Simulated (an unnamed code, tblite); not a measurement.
## A script for FeAs2 (GFN1-xTB)

These are simulated results from tblite 0.8.0, not measurements. The cell began as a database structure and was relaxed with r2SCAN in plane waves (unnamed code). All runs are without spin polarisation, and a magnetic state may lie lower.

It is orthorhombic, Pnnm (No. 58); conventional cell a = 5.250 Å, b = 5.967 Å, c = 2.872 Å, 15.00 Å³ an atom. Fe is surrounded by 6 As at 2.36 Å; As is surrounded by 3 Fe at 2.36 Å and 1 As at 2.49 Å.

tblite solves periodic systems at the zone centre alone, so the script builds a cluster of 2×2×3 conventional cells (72 atoms), which folds in a coarse mesh of k points.

run.py reads:

```python
import json
from ase import Atoms
from ase.build import make_supercell
from ase.units import Bohr, GPa, Hartree
from tblite.interface import Calculator

atoms = Atoms(['Fe', 'Fe', 'As', 'As', 'As', 'As'],
              cell=[[5.25013, 0.0, 0.0], [0.0, 5.966571, 0.0], [0.0, 0.0, 2.872285]],
              scaled_positions=[[-0.0, 0.0, 0.0], [0.5, 0.5, 0.5], [0.17867, 0.363031, 0.0], [0.82133, 0.636969, 0.0], [0.67867, 0.136969, 0.5], [0.32133, 0.863031, 0.5]],
              pbc=True)
cluster = make_supercell(atoms, [[2, 0, 0], [0, 2, 0], [0, 0, 3]])
calc = Calculator('GFN1-xTB', cluster.numbers, cluster.positions / Bohr, lattice=cluster.cell[:] / Bohr, periodic=cluster.pbc)
calc.set('temperature', 0.02 / Hartree)
calc.set('max-iter', 150)
res = calc.singlepoint()
levels = res.get('orbital-energies') * Hartree
nv = round(res.get('orbital-occupations').sum() / 2)
cells = len(cluster) // len(atoms)
out = {'energy_per_cell': res.get('energy') * Hartree / cells, 'homo': levels[nv - 1], 'lumo': levels[nv],
       'stress': (-res.get('virial') * Hartree / cluster.get_volume() / GPa).tolist(), 'charges': res.get('charges')[:len(atoms)].tolist(), 'electrons': 2 * nv / cells}
json.dump(out, open('results.json', 'w'))
for key, value in out.items():
    print(key, value)
```

Command: `python run.py`.

What it printed:

```
------------------------------------------------------------
  cycle        total energy    energy error   density error
------------------------------------------------------------
      1     -126.0712908238  -1.2571070E+02   1.3124290E+00
      2      1462.901623848   1.5889729E+03   3.4545405E+00
      3      17.86512305613  -1.4450365E+03   1.5697285E+00
      4     -135.3793428369  -1.5324447E+02   8.3027679E-01
      5     -160.4553545154  -2.5076012E+01   6.3490696E-01
      6     -183.7476155772  -2.3292261E+01   2.9705683E-01
      7     -174.7079072620   9.0397083E+00   3.8758453E-01
      8     -164.0175426833   1.0690365E+01   4.7184635E-01
      9     -184.1795242837  -2.0161982E+01   2.4369838E-01
     10     -189.7040526584  -5.5245284E+00   7.1654601E-02
     11     -189.5972314727   1.0682119E-01   7.4766382E-02
     12     -187.2823168148   2.3149147E+00   1.6995238E-01
     13     -189.9947128056  -2.7123960E+00   4.1613715E-02
     14     -190.1069453789  -1.1223257E-01   2.8796643E-02
     15     -190.0811798294   2.5765550E-02   2.9786187E-02
     16     -190.0874758665  -6.2960371E-03   2.8596513E-02
     17     -190.1157011297  -2.8225263E-02   2.5678506E-02
     18     -190.1762086098  -6.0507480E-02   1.1112342E-02
     19     -190.1707136163   5.4949935E-03   1.3280312E-02
     20     -190.1730165950  -2.3029787E-03   1.1055316E-02
     21     -190.1622810735   1.0735522E-02   1.4972896E-02
     22     -190.1772653298  -1.4984256E-02   9.9416972E-03
     23     -190.1759338415   1.3314883E-03   1.0656386E-02
     24     -190.1786377972  -2.7039558E-03   8.3364818E-03
     25     -190.1803156815  -1.6778843E-03   7.8014395E-03
     26     -190.1840079441  -3.6922627E-03   5.7141929E-03
     27     -190.1844418282  -4.3388406E-04   5.4119157E-03
     28     -190.1857741633  -1.3323351E-03   4.0411582E-03
     29     -190.1859167391  -1.4257578E-04   3.8842169E-03
     30     -190.1861860325  -2.6929346E-04   3.6330116E-03
     31     -190.1862904680  -1.0443550E-04   3.5177822E-03
     32     -190.1865635390  -2.7307095E-04   3.1742445E-03
     33     -190.1866144639  -5.0924905E-05   3.1053337E-03
     34     -190.1869472221  -3.3275824E-04   2.6129548E-03
     35     -190.1870971794  -1.4995724E-04   2.3465601E-03
     36     -190.1874024248  -3.0524538E-04   1.6580546E-03
     37     -190.1875396777  -1.3725294E-04   1.3090791E-03
     38     -190.1875585011  -1.8823444E-05   1.2324179E-03
     39     -190.1875678143  -9.3131538E-06   1.1685159E-03
     40     -190.1876118685  -4.4054251E-05   9.8312072E-04
     41     -190.1876254240  -1.3555441E-05   9.0705171E-04
     42     -190.1876332799  -7.8559549E-06   8.4423150E-04
     43     -190.1876474603  -1.4180344E-05   7.6429970E-04
     44     -190.1876542305  -6.7702622E-06   7.1625757E-04
     45     -190.1876607601  -6.5295204E-06   6.6611088E-04
     46     -190.1876745602  -1.3800130E-05   5.5698227E-04
     47     -190.1876797303  -5.1701009E-06   5.0913342E-04
     48     -190.1876848772  -5.1468993E-06   4.5850823E-04
     49     -190.1876929156  -8.0384029E-06   3.6091799E-04
     50     -190.1876965640  -3.6484085E-06   3.0993734E-04
     51     -190.1876990482  -2.4841416E-06   2.7106892E-04
     52     -190.1877026387  -3.5905489E-06   1.9241379E-04
     53     -190.1877034435  -8.0479694E-07   1.7036657E-04
     54     -190.1877044423  -9.9877329E-07   1.3890737E-04
     55     -190.1877058905  -1.4481909E-06   6.9280076E-05
     56     -190.1877060980  -2.0753578E-07   5.2084321E-05
     57     -190.1877063168  -2.1884117E-07   2.4430379E-05
     58     -190.1877063440  -2.7201963E-08   1.8711956E-05
------------------------------------------------------------

energy_per_cell -431.2725912013894
homo -8.486263040293755
lumo -8.343400537475265
stress [[-16.177451716819906, -3.776385604479452e-06, 2.7213685379264736e-08], [-3.7763856046302216e-06, -13.877826906271855, 5.487050877933199e-08], [2.721368558398707e-08, 5.487050852667547e-08, -10.903036188538737]]
charges [-0.23784838485433313, -0.23779422391249305, 0.11893968437226271, 0.11892686541240846, 0.11892277757234332, 0.1189219933940695]
electrons 36.0
```

The cycle table is in hartree for the whole cluster, and the lines after it are in eV (the energy for one cell). The printed stress is in GPa and positive in compression, and the pressure is its mean diagonal.

GFN1-xTB gives a gap of 0.14 eV. On the same cell, plane-wave PBE (unnamed code, 6×4×8 k points and the special points) gives a gap of 0.27 eV and r2SCAN a gap of 0.51 eV; on shared hosts these took about 21 and 57 core-seconds on the 6-atom cell. Semilocal gaps usually lie below measured ones. xTB was fitted to molecules, so gaps, charges and pressures of solids can be far off, and the gap also depends on the size of the cluster.

The same script was run on cells scaled at fixed shape and fractional coordinates:

| volume (Å³/atom) | energy (meV/atom) | pressure (GPa, positive in compression) | gap (eV) |
| --- | --- | --- | --- |
| 13.20 | -63.9 | 5.02 | 0.18 |
| 14.10 | -57.8 | -6.37 | 0.16 |
| 15.00 | 0.0 | -13.65 | 0.14 |
| 15.90 | 90.9 | -18.36 | 0.13 |
| 16.80 | 203.2 | -21.40 | 0.11 |

A Birch-Murnaghan fit puts the minimum at 13.54 Å³/atom, 9.7 % below the given cell, with a bulk modulus of 176 GPa at fixed shape.

xTB was fitted mostly to molecules, and a small cluster samples few k points, so gaps, pressures and kinks along a curve can be far from a solid's.

The runs are scalar-relativistic, without spin-orbit coupling.
